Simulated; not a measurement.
## LaBi under changes of volume

One of the cells (35.368 Å³/atom); the others are scaled copies at fixed shape and fractional positions:

```xyz
2
Lattice="0.0000 3.2825 3.2825 3.2825 0.0000 3.2825 3.2825 3.2825 0.0000" Properties=species:S:1:pos:R:3 pbc="T T T"
Bi    3.2825    3.2825    3.2825
La    0.0000    0.0000    0.0000
```

| Item | Value |
| --- | --- |
| Program | unnamed code |
| Functional | revPBE |
| Dispersion | D4 |
| Potentials or basis | built-in PAW |
| Cutoff | 420 eV (not typed: the program's choice for these potentials) |
| k mesh | 7 × 7 × 7 |
| Occupations | fermi-dirac, width 0.05 eV |
| Spin | no spin polarisation |

| volume (Å³/atom) | energy over the lowest point (meV/atom) | pressure (GPa) |
| --- | --- | --- |
| 33.246 | 36.43 | 4.6 |
| 33.954 | ? | ? |
| 34.661 | 7.60 | 2.0 |
| 35.368 | 1.43 | 0.8 |
| 36.076 | 0.00 | -0.2 |
| 36.783 | 2.84 | -1.1 |
| 37.490 | 9.50 | -1.9 |

Question: What does the run at 33.954 Å³/atom give?

Answer: Energy over the lowest point 19.07 meV/atom; pressure 3.2 GPa.

Worked out: A Birch-Murnaghan fit of order 3 (a polynomial in V^(-2/3)) to the other rows has its minimum at 35.95 Å³/atom with B0 = V·E''(V) = 50 GPa and B' = 4.5. It gives 19.06 meV/atom at 33.954 Å³/atom, against the run's 19.07, and -dE/dV = 3.2 GPa, against 3.2.

Energies are extrapolated to zero smearing.

Caveats: pairwise dispersion overbinds metals, which lowers pressure and volume; the PAW data sets come from PBE, with cores solved anew for the run's functional, which leaves a small shift of forces and pressure.

Time and hardware: 7 timed runs behind this (revPBE+D4 single point; inputs of 2 atoms) needed 0.86 to 1.2 s of wall time each (median 0.91 s), on 2 threads of AMD EPYC 7B13 (Zen 3). Launch command: `dft run input.yaml --threads 2 --pin off --max-ram 5120MiB --backend cpu --events-out ev --progress --plain --runs-dir out`. The hosts were shared with other jobs. The program was a development build.
